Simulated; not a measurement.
Input for the program (plane-wave DFT, PAW):

```yaml
crystal:
  lattice:
    - [3.682, 0.0, 0.0]
    - [0.0, 3.682, 0.0]
    - [0.0, 0.0, 3.682]
  atoms:
    - { symbol: "Y", position: [0.5, 0.5, 0.5] }
    - { symbol: Hg, position: [0.0, 0.0122216187, 0.0] }
basis:
  ecutwfc: 420
kpoints:
  mp_grid: { grid: [10, 10, 10] }
hamiltonian:
  xc: pbe
scf:
  occupations: { method: gaussian, width: 0.1 }
output:
  forces: true
  stress: true
  eigenvalues: true
```

Launched with
```bash
dft run input.yaml --threads 1 --pin off --max-ram 1331MiB --backend cpu --events-out ev --progress --plain --runs-dir out
```

The calculation used DFT PBE, scalar-relativistic, plane waves, PAW.

From the run's log, abridged:

```
Pseudopotentials: kind: paw
Pseudopotential: Y, paw, valence charge 11, recommended cutoff 420 eV (normal)
Pseudopotential: Hg, paw, valence charge 20, recommended cutoff 420 eV (normal)
Functional definition: PBE
Crystal: 2 atoms, lattice volume = 49.917 Å³
Basis set: ecut = 420 eV, 949 PW (Γ), exchange–correlation on 50×50×50 points (8 copies of the dense FFT grid, shifted against one another)
Bands: 20, of which v1, the nominal top of the filled ones, is band 16 counted from 1 (15 counted from 0)
Symmetry: 8 space group operations
Space group: P4mm (ITA 99), of the structure as read, at distance tolerance 3.7e-5 Å
k-points: 126 of 1000 (time reversal used)
Initial density: superposition of atomic densities (neutral atoms: chi_scale 0, normalization atom), corrected by the library's trained network
Initial wavefunctions: pseudopotential atomic-orbital guess
Functional: x = pbe(κ = 0.804, μ = 0.21951497), c = pbe(β = 0.06672455)
SCF iter   1: F=—  HF=-17663.158183 eV  |F-HF|=—  |Δ(HF+E_count)|=         —  Δρ=1.64e-3  dr2=1.24e-3  ethr=1.77e-3  ⟨swp⟩=5.3  Hψ=10102  notcnv=0
SCF iter   2: F=—  HF=-17663.159177 eV  |F-HF|=—  |Δ(HF+E_count)|=   9.93e-4  Δρ=9.75e-4  dr2=4.84e-4  ethr=3.99e-6  ⟨swp⟩=2.5  Hψ=5230  notcnv=0
SCF iter   3: F=—  HF=-17663.159141 eV  |F-HF|=—  |Δ(HF+E_count)|=   3.61e-5  Δρ=2.01e-4  dr2=2.51e-5  ethr=1.56e-6  ⟨swp⟩=2.3  Hψ=3215  notcnv=0
SCF iter   4: F=—  HF=-17663.159137 eV  |F-HF|=—  |Δ(HF+E_count)|=   3.23e-6  Δρ=5.01e-5  dr2=8.44e-7  ethr=8.08e-8  ⟨swp⟩=2.7  Hψ=3672  notcnv=0
SCF iter   5: F=-17663.159138 eV  HF=-17663.159138 eV  |F-HF|=2.93e-8  |Δ(HF+E_count)|=   4.04e-7  Δρ=1.10e-5  dr2=7.91e-8  ethr=2.72e-9  ⟨swp⟩=2.2  Hψ=3817  notcnv=0
SCF iter   6: F=-17663.159138 eV  HF=-17663.159138 eV  |F-HF|=5.75e-10  |Δ(HF+E_count)|=   1.42e-9  Δρ=2.92e-6  dr2=3.57e-9  ethr=2.55e-10  ⟨swp⟩=2.1  Hψ=8450  notcnv=0
SCF 1 converged in 6 iterations: F = -17663.159138 eV  dr2 = 3.57e-9
SCF converged after 6 iterations
Free energy (F): -17663.159138 eV
Harris-Foulkes:  -17663.159138 eV  (|F-HF|=5.75e-10)
Internal energy: -17663.148364 eV  (E = F + TS)
E sigma→0 (E₀):  -17663.153751 eV
Entropy (-TS):   -0.010774 eV (-5.387 meV/atom)
Fermi energy:    13.925324 eV
--- Per-component energies (eV) ---
  E_band       = -495.986818
  E_kinetic    = 909.725344
  E_local      = -3327.048607  (includes V_loc(G=0)·N_el)
  E_nonlocal   = 118.733269
  E_hartree    = 1379.360454
  E_xc         = -395.804462
  E_vxc        = -464.161400  (∫ρ·V_xc dr)
  E_paw        = -12767.863172  (= ΣΔE_a)
  E_vpaw       = -491.956831  (= ΣTr[D̂ρ^β])
  E_aug_tail   = 0.000922  (compensation charges beyond the density's cutoff)
  E_ewald      = -3580.252113
  E_smearing   = -0.010774  (= −TS)
--- Forces (eV/Å), atoms counted from 1 ---
  atom   1  Y      0.00000000     0.10738415     0.00000000
  atom   2  Hg     0.00000000    -0.10737775     0.00000000
--- Stress (GPa, compression-positive) ---
        2.690677       0.000000       0.000000
        0.000000       2.671744       0.000000
        0.000000       0.000000       2.690677
  P = ⅓ Tr σ = 2.6844 GPa (26.844 kbar)
--- Band table (eV; the first three rows and the last of 126) ---
  k-point 0: bands = ["-101.5398", "-49.9464", "-49.9464", "-49.9460", "-29.2706", "-9.1584", "-9.1584", "-9.1578", "5.9482", "6.1400", "6.1418", "6.7231", "6.7247", "6.7247", "14.1626", "14.1705", "17.7055", "17.7055", "17.7109", "18.3681"]
  k-point 1: bands = ["-101.5398", "-49.9467", "-49.9464", "-49.9460", "-29.2690", "-9.1840", "-9.1568", "-9.1562", "6.0811", "6.1558", "6.2015", "6.7119", "6.7136", "6.7307", "14.1121", "14.1423", "16.9544", "16.9590", "17.6834", "17.7368"]
  k-point 2: bands = ["-101.5398", "-49.9474", "-49.9464", "-49.9460", "-29.2649", "-9.2502", "-9.1524", "-9.1518", "6.1941", "6.2558", "6.5836", "6.6836", "6.6850", "6.7461", "13.6482", "14.0816", "16.1176", "16.1249", "17.1105", "17.6190"]
  k-point 125: bands = ["-101.5398", "-49.9487", "-49.9487", "-49.9483", "-29.2235", "-9.3506", "-9.3506", "-9.3499", "6.4003", "6.4009", "6.4009", "7.1411", "7.1416", "11.8527", "11.9262", "11.9262", "12.1059", "18.7818", "18.7821", "19.3097"]
```

The run converged.

Spin–orbit coupling is left out, which can shift energies with elements as heavy as these.

Cost: the PBE single point behind this (2 atoms in its input) needed 14 s on one thread (processor not recorded). The program was a development build.
